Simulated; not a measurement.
## WN2, space group P-6m2: an equation of state with a fit, step by step

Program: the Python package of the program (0.2.0).

Interactive session:
```pycon
>>> import warnings
>>> import dft as az
>>> import numpy as np
>>> from scipy.optimize import curve_fit
>>> XC = "pbesol"
>>> SMEARING = "methfessel_paxton"
>>> WIDTH_EV = 0.02
>>> ECUT = 500
>>> KMESH = (12, 12, 6)
>>> vectors0 = np.array([
...     [2.916412, 0.0, 0.0],
...     [-1.458206, 2.525687, 0.0],
...     [0.0, 0.0, 3.901109],
... ])
>>> sites = [
...     ("W", [2 / 3, 1 / 3, 0.5]),
...     ("N", [0.0, 0.0, 0.818249]),
...     ("N", [0.0, 0.0, 0.181751]),
... ]
>>> def build(cell):
...     crystal = az.Crystal(lattice=az.Lattice.of(cell))
...     for symbol, position in sites:
...         crystal = crystal.atom(symbol, position)
...     return crystal
...
>>> def vinet(v, e0, v0, b0, b1):
...     eta = (v / v0) ** (1 / 3)
...     return e0 + 2 * b0 * v0 / (b1 - 1) ** 2 * (2 - (5 + 3 * b1 * (eta - 1) - 3 * eta) * np.exp(-1.5 * (b1 - 1) * (eta - 1)))
...
>>> warnings.simplefilter("ignore", az.DeckWarning)
>>> # uniform scaling of the cell
>>> volumes, energies, pressures = [], [], []
>>> for scale in np.linspace(0.88, 1.12, 7):
...     cell = vectors0 * scale ** (1 / 3)
...     base = (
...         build(cell).calculation()
...         .functional(XC)
...         .pseudopotentials("paw")
...         .occupations(SMEARING, width=WIDTH_EV)
...         .basis(ECUT)
...         .kpoints(*KMESH)
...         .stress()
...     )
...     summary = base.run(threads=1, pin="off").report
...     volumes.append(abs(np.linalg.det(cell)) / len(sites))
...     energies.append(summary["free_energy_ev"] / len(sites))
...     pressures.append(np.trace(summary["stress_gpa"]) / 3)
...     print(f"V = {volumes[-1]:8.4f} A^3/atom  F = {energies[-1]:.5f} eV/atom  P = {pressures[-1]:8.3f} GPa")
...
V =   8.4290 A^3/atom  F = -3671.49477 eV/atom  P =   55.549 GPa
V =   8.8122 A^3/atom  F = -3671.59644 eV/atom  P =   30.402 GPa
V =   9.1953 A^3/atom  F = -3671.64409 eV/atom  P =   10.188 GPa
V =   9.5784 A^3/atom  F = -3671.64832 eV/atom  P =   -6.064 GPa
V =   9.9616 A^3/atom  F = -3671.61763 eV/atom  P =  -19.116 GPa
V =  10.3447 A^3/atom  F = -3671.55895 eV/atom  P =  -29.572 GPa
V =  10.7279 A^3/atom  F = -3671.47789 eV/atom  P =  -37.912 GPa
>>> guess = (min(energies), volumes[int(np.argmin(energies))], 0.5, 4.5)
>>> (e0, v0, b0, b1), _ = curve_fit(vinet, np.array(volumes), np.array(energies), p0=guess, maxfev=20000)
>>> print(f"Vinet fit: V0 = {v0:.4f} A^3/atom, B0 = {160.21766 * b0:.1f} GPa, B1 = {b1:.2f}")
Vinet fit: V0 = 9.4255 A^3/atom, B0 = 390.5 GPa, B1 = 4.38
>>> print("largest residual", round(1000 * float(np.abs(vinet(np.array(volumes), e0, v0, b0, b1) - energies).max()), 3), "meV/atom")
largest residual 0.01 meV/atom
```

A third-order Birch-Murnaghan fit through the 7 points has its minimum at 9.43 Å³ an atom, 1.6 % below the typed cell, with a bulk modulus of 389 GPa. From that minimum the energy rises by 156.4 meV an atom on the compressed side and 173.3 meV on the expanded side.

Notes:
- Absolute energies stand on the zero of these potentials, so only differences at equal settings mean something.
- No spin polarisation was allowed.
- Shape and fractional positions are held along the curve, so the bulk modulus is an upper value where they are free to relax.
- Pressure is positive in compression.
- Spin-orbit coupling, which matters for elements this heavy, is left out.
- At these settings the cell as given stands under about -6 GPa, so it isn't at this functional's equilibrium volume.
- The structure comes from a database of computed cells and needn't be a stable or known phase.
- Run time: 22 s on 1 thread of Intel(R) Xeon(R) Processor @ 2.30GHz (shared host), peak memory 0.58 GiB.
